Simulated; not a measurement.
# Relaxing Al2InGaN4

All numbers below come from an electronic-structure code, DFT r2SCAN, scalar-relativistic, plane waves, PAW. Settings: 500 eV cutoff, 6×6×6 k-mesh, Gaussian smearing of 0.02 eV, no spin polarisation.

What was changed: 2 of 4 Ga sites taken by In, cell and atoms relaxed.

Command:

```bash
dft run input.yaml --threads 2 --pin off --max-ram 5120MiB --backend cpu --events-out ev --progress --plain --runs-dir out
```

Input:

```yaml
crystal:
  lattice:
    - [-3.2150929694, -3.2150929694, -4.5709045753]
    - [3.2150929694, -3.2150929694, 4.5709045753]
    - [-3.2150929694, 3.2150929694, 4.5709045753]
  atoms:
    - { symbol: Al, position: [0.0, 0.0, 0.5] }
    - { symbol: Al, position: [0.0, 0.5, 0.0] }
    - { symbol: Al, position: [0.5, 0.0, 0.0] }
    - { symbol: Al, position: [0.5, 0.5, 0.5] }
    - { symbol: Ga, position: [1.0, 1.0, 0.0] }
    - { symbol: In, position: [0.0, 0.5, 0.5] }
    - { symbol: Ga, position: [0.5, 1.0, 0.5] }
    - { symbol: In, position: [0.5, 0.5, 0.0] }
    - { symbol: "N", position: [0.75, 0.8621005323, 0.6121005323] }
    - { symbol: "N", position: [0.75, 0.3621005323, 0.1121005323] }
    - { symbol: "N", position: [0.25, 0.8621005323, 0.1121005323] }
    - { symbol: "N", position: [0.25, 0.3621005323, 0.6121005323] }
    - { symbol: "N", position: [0.75, 0.8878994677, 0.1378994677] }
    - { symbol: "N", position: [0.75, 0.3878994677, 0.6378994677] }
    - { symbol: "N", position: [0.25, 0.8878994677, 0.6378994677] }
    - { symbol: "N", position: [0.25, 0.3878994677, 0.1378994677] }
basis:
  ecutwfc: 500
kpoints:
  mp_grid: { grid: [6, 6, 6] }
hamiltonian:
  xc: r2scan
scf:
  occupations: { method: gaussian, width: 0.02 }
output:
  forces: true
  stress: true
  eigenvalues: true
  write_density: true
  write_potential: true
  elf: true
  volumetric_format: npy
relax:
  adjacent_minimum: "off"
  f_tol: 0.015
  max_steps: 60
  cell: { stress_tol: 0.15 }
```

F is the free energy. Steps run on the plane waves of an earlier cell, but the last one, and at times one on the way, on a freshly chosen basis, so a repeated geometry can differ a little in energy.

Steps:

```tsv
step	F − F(1) (eV)	largest force component (eV/Å)	V (Å³/atom)	P (GPa)
1	0.0000	2.085	11.812	2.25
2	-0.5574	0.595	11.921	-0.93
3	-0.6222	0.119	11.857	0.03
4	-0.6247	0.049	11.861	0.00
5	-0.6250	0.026	11.863	-0.02
6	-0.6251	0.014	11.862	-0.01
7	-0.6254	0.014	11.862	-0.01
```

Relaxed structure:

```yaml
crystal:
  lattice:
    - [-3.21853, -3.22850, -4.56622]
    - [3.21853, -3.22850, 4.56622]
    - [-3.21853, 3.22850, 4.56622]
  atoms:
    - { symbol: Al, position: [0.00229, 0.00203, 0.49974] }
    - { symbol: Al, position: [0.99771, 0.49745, 0.99974] }
    - { symbol: Al, position: [0.50229, 0.00203, 0.99974] }
    - { symbol: Al, position: [0.49771, 0.49745, 0.49974] }
    - { symbol: Ga, position: [0.00000, 0.00143, 0.00143] }
    - { symbol: In, position: [0.00000, 0.50039, 0.50039] }
    - { symbol: Ga, position: [0.50000, 0.00143, 0.50143] }
    - { symbol: In, position: [0.50000, 0.50039, 0.00039] }
    - { symbol: N, position: [0.75000, 0.86941, 0.61941] }
    - { symbol: N, position: [0.75000, 0.35413, 0.10413] }
    - { symbol: N, position: [0.25000, 0.86941, 0.11941] }
    - { symbol: N, position: [0.25000, 0.35413, 0.60413] }
    - { symbol: N, position: [0.76357, 0.90114, 0.13758] }
    - { symbol: N, position: [0.73643, 0.37401, 0.63758] }
    - { symbol: N, position: [0.26357, 0.90114, 0.63758] }
    - { symbol: N, position: [0.23643, 0.37401, 0.13758] }
```

Symmetry: Amm2, No. 38, orthorhombic system. Conventional cell: a = 3.219 Å, b = 6.457 Å, c = 9.132 Å, α = 90.00°, β = 90.00°, γ = 90.00°. Al (site symmetry m) has 4 N at 1.86 to 1.96 Å as nearest neighbours. Around Ga (site symmetry mm2) lie 4 N at 1.97 to 2.01 Å. In (site symmetry mm2) has 4 N at 2.09 to 2.11 Å as nearest neighbours. N (site symmetry mm2) is surrounded by 2 Al at 1.96 Å and 2 Ga at 2.01 Å. Around N (site symmetry mm2) lie 2 Al at 1.86 Å and 2 In at 2.09 Å. N (site symmetry m) is surrounded by 2 Al at 1.91 Å and 1 Ga at 1.97 Å and 1 In at 2.11 Å.

The run converged. Time: 5 min on 2 threads of Intel(R) Xeon(R) 6975P-C (Granite Rapids), on a shared host, peak memory 1.2 GiB.